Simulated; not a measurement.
Space group P6_3/mmc (No. 194). a = 5.810 Å, b = 5.810 Å, c = 7.030 Å, α = 90.00°, β = 90.00°, γ = 120.00°
| atom | site | symmetry | x | y | z |
| --- | --- | --- | --- | --- | --- |
| Ba | 2c | -6m2 | 0.3333 | 0.6667 | 0.2500 |
| Ag | 2a | -3m. | 0.0000 | 0.0000 | 0.0000 |
| Bi | 2d | -6m2 | 0.3333 | 0.6667 | 0.7500 |

Equation of state of this BaAgBi structure (not necessarily the ground state), with shape and atoms relaxed at each volume where symmetry leaves them free. It has no gap at any of these volumes. The calculation used DFT PBE, scalar-relativistic, plane waves, PAW.

Plane waves to 420 eV, a k mesh through Γ of 9×9×6 on the computed 6-atom cell and Gaussian smearing (0.10 eV); no spin polarisation.

```
V (Å³/atom) E − E(largest V) (meV/atom) P (GPa)
     30.139                        31.64     5.09
     31.167                         4.29     3.48
     32.194                       -13.56     2.12
     33.222                       -23.38     0.98
     34.249                       -26.43     0.01
     35.276                       -23.76    -0.81
     36.304                       -16.26    -1.50
     37.674                         0.00    -2.26
```

Q: Fit a third-order Birch–Murnaghan equation to E(V).

A: V0 = 34.25 Å³/atom, B0 = 30 GPa, B0' = 4.6.

Spin-orbit coupling is left out, which matters for the bands of heavy elements.

Cost: 8 runs of about 7.8 core-minutes in all, on Arm Neoverse V2 (shared hosts).